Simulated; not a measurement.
La3AgGeS7 — quadrupolar parameters

The cell is a computed structure from the Materials Project (it need not be an observed phase).

```xyz
24
Lattice="10.5225 0.0000 0.0000 -5.2612 9.1127 0.0000 0.0000 0.0000 5.8984" Properties=species:S:1:pos:R:3 pbc="T T T"
La    2.7176    6.9748    2.6936
La    5.8410    5.8409    5.6428
La    7.3991    1.1339    5.6428
La   -0.5797    3.2718    2.6936
La   -2.1379    7.9789    2.6936
La    2.5436    2.1380    5.6428
Ag    0.0000    0.0000    5.3004
Ag    0.0000    0.0000    2.3512
Ge    0.0000    6.0752    0.2405
Ge    5.2612    3.0376    3.1897
S     5.2612    3.0376    0.9798
S     0.0000    6.0752    3.9290
S    -2.9468    8.2818    5.5605
S    -1.9399    5.3533    1.1283
S     0.3448    8.1161    1.1283
S     7.2011    3.7595    4.0775
S     8.2081    0.8310    2.6113
S     1.8768    1.5889    2.6113
S     1.5951    4.7561    1.1283
S     5.6988    6.6929    2.6113
S     4.9165    0.9967    4.0775
S     3.3844    7.5239    5.5605
S    -0.4376    2.4198    5.5605
S     3.6661    4.3566    4.0775
```

Atom numbers follow the list; atoms alike are taken as one site, whose name carries the number of the first.

Method: Kohn–Sham DFT, r2SCAN, plane waves and PAW, scalar-relativistic, 500 eV cutoff, Γ-centred 3×3×5 k-points, Fermi–Dirac smearing 0.02 eV.

Conventions: |V_zz| ≥ |V_yy| ≥ |V_xx|, η = (V_xx − V_yy)/V_zz, C_Q = eQV_zz/h. Directions are in the Cartesian axes of the cell vectors above, for the atom listed; none is given where the gradient is under 0.02 or η is above 0.95.

```
site  first atom                               first shell  V_zz (10²¹ V/m²)     η  direction of V_zz (x, y, z)
  La           1                        8 S at 2.94–3.15 Å              6.69  0.96                            –
  Ag           7                             3 S at 2.47 Å             15.28  0.00               0.00 0.00 1.00
  Ge           9                        4 S at 2.21–2.25 Å             -2.22  0.00               0.00 0.00 1.00
 S11          11       1 Ge at 2.21 Å; also 3 La at 3.12 Å             14.22  0.00               0.00 0.00 1.00
 S13          13  1 Ag at 2.47 Å; also 4 La at 2.98–3.15 Å              4.00  0.50              0.94 -0.32 0.14
 S14          14  1 Ge at 2.25 Å; also 3 La at 2.94–3.11 Å             14.14  0.05              0.86 0.31 -0.41
```

An axis of threefold or higher order runs through Ag, Ge and S11, so V_zz lies along it and η is zero. At S13 V_zz points along its bond to Ag (within 3°). At S14 V_zz points along its bond to Ge (within 2°).

The largest force is 0.3 eV/Å, so the atoms aren't at the calculated equilibrium and relaxing them would move these values. Without spin–orbit coupling (the program notes it for Ag and La) the gradients can shift by some per cent, and by up to a factor of two, as the program warns. Where η is near 1 the sign of V_zz means little.

The run took 5.8 min of wall time (5.8 min of CPU time) and 2 GiB at its peak, on 1 thread of Arm Neoverse V1 (aarch64; 8 cores open to the job, memory cap 2.5 GiB, no GPU), a shared host with a load of 1.0 a core.
